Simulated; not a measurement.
**Strain response of TiH₂**

The calculation used DFT PBEsol, scalar-relativistic, plane waves, PAW. Run with 420 eV cutoff, 12×12×8 k-mesh, Gaussian smearing of 0.10 eV, no spin polarisation.

Reference structure (relaxed):

```xyz
6
Lattice="2.1880 2.1880 0.0000 -2.1880 2.1880 0.0000 0.0000 0.0000 4.3760" Properties=species:S:1:pos:R:3 pbc="T T T"
Ti    0.0000    0.0000    0.0000
Ti    0.0000    2.1880    2.1880
H    -1.0940    1.0940    3.2820
H     1.0940    1.0940    3.2820
H     1.0940    1.0940    1.0940
H    -1.0940    1.0940    1.0940
```

Deformation: c alone is stretched, the rest of the cell is held and the atoms relax, all within the symmetry that the strain leaves. Energies are extrapolated to zero smearing.

| strain (%) | ΔE (meV/atom) | a (Å) | b (Å) | c (Å) |
| --- | --- | --- | --- | --- |
| -3.0 | 2.3 | 3.094 | 3.094 | 4.245 |
| -2.0 | 1.0 | 3.094 | 3.094 | 4.288 |
| -1.0 | 0.3 | 3.094 | 3.094 | 4.332 |
| +0.0 | 0.0 | 3.094 | 3.094 | 4.376 |
| +1.0 | 0.2 | 3.094 | 3.094 | 4.420 |
| +2.0 | 1.0 | 3.094 | 3.094 | 4.464 |
| +3.0 | 2.3 | 3.094 | 3.094 | 4.507 |

Problem. What stiffness (1/V) d²E/dε² at zero strain does a cubic fit over all points give?

Solution. A cubic fit gives (1/V) d²E/dε² = 117 GPa at zero strain (the elastic constant along c at held a and b).

Cost: 7 of the runs behind this (PBEsol single point; inputs of 6 atoms) needed 3 to 4.7 s of wall time each (median 3.4 s), on one thread (processor not recorded). The program was a development build.
